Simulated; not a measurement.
# NbRh: the effect of functional

NbRh:

```xyz
2
Lattice="2.7840 0.0000 0.0000 0.0000 2.7840 0.0000 0.0000 0.0000 3.7312" Properties=species:S:1:pos:R:3 pbc="T T T"
Rh    1.3920    1.3920    1.8656
Nb    0.0000    0.0000    0.0000
```

The cell isn't the ideal one: volume scaled by 0.94.

Alike in all runs:

| Quantity | Value |
| --- | --- |
| Program | unnamed code |
| Task | single point |
| Potentials or basis | all-electron LAPW, scalar-relativistic |
| Cutoff | 258 eV (chosen from the basis error) |
| Basis error allowed | 0.001 eV/atom |
| k mesh | 9 × 9 × 7 |
| Occupations | fermi-dirac, width 0.05 eV |
| Spin | no spin polarisation |

| functional | pressure (GPa) |
| --- | --- |
| LDA | 10.5 |
| PBEsol | 15.9 |
| r2SCAN | ? |

Question: What does the run with functional r2SCAN give?

Answer: Pressure 21.4 GPa.

Time and hardware: 3 timed runs behind this (inputs of 2 atoms) needed 18 to 21 s of wall time each, on one thread of AMD EPYC 7R43 (Zen 3). The hosts were shared, and the program was a development build.
